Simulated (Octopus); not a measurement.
An input for Octopus 16.4 (LuSb):

File inp:

```
CalculationMode = gs
UnitsOutput = eV_Angstrom
PeriodicDimensions = 3
ExperimentalFeatures = yes
PseudopotentialSet = pseudodojo_pbesol
%LatticeParameters
 4.2982629071*angstrom | 4.2982629071*angstrom | 4.2982629071*angstrom
%
%LatticeVectors
 0 | 0.7071067812 | 0.7071067812
 0.7071067812 | 0 | 0.7071067812
 0.7071067812 | 0.7071067812 | 0
%
%Coordinates
 "Lu" | 0.0935506035*angstrom | -0.0627469854*angstrom | -0.0704243351*angstrom
 "Sb" | 3.1022693121*angstrom | 3.1090956492*angstrom | 3.031817623*angstrom
%
%Spacing
 0.13865364*angstrom | 0.13865364*angstrom | 0.13865364*angstrom
%
DerivativesOrder = 8
%KPointsGrid
 3 | 3 | 3
%
KPointsUseSymmetries = yes
XCFunctional = gga_x_pw91 + gga_c_pw91
VDWCorrection = vdw_ts
SmearingFunction = spline_smearing
Smearing = 0.05*eV
ExtraStates = 6
Eigensolver = chebyshev_filter
ConvRelDens = 1e-6
MaximumIter = 120
MixingKerker = yes
LCAOStart = lcao_full
```

Potentials or basis: pseudodojo_pbesol (PseudoDojo 0.4, PBEsol).

The run is started by

```console
$ OMP_NUM_THREADS=1 octopus > out.log
```

Q: Does this run start?

A: The run stopped without a result. It printed:

out.log:

```text
Running octopus

Version                : 16.4
Optional libraries     :

************************** Calculation Mode **************************
Input: [CalculationMode = gs]
**********************************************************************

Input: [SpinComponents = unpolarized]
[... 139 lines left out ...]
    [3] J. P. Perdew, J. A. Chevary, S. H. Vosko, K. A. Jackson, M. R. Pederson, D. J. Singh, and C. Fiolhais.,  Phys. Rev. B 48, 4978 (1993)

**********************************************************************

** Warning:
**   VDWCorrection is under development.
**   It might not work or produce wrong results.

**************************** FATAL ERROR *****************************
*** Fatal Error (description follows)
*--------------------------------------------------------------------
* vdw ts: reference free atom parameters not available for species Lu
**********************************************************************
```

Among its messages:

```text
The XCFunctional that you selected does not match the one used
```

Run time: the Octopus run behind this (2 atoms in its input) lasted 1.7 s of wall time on one thread of Arm Neoverse V1. The host was shared with other jobs.
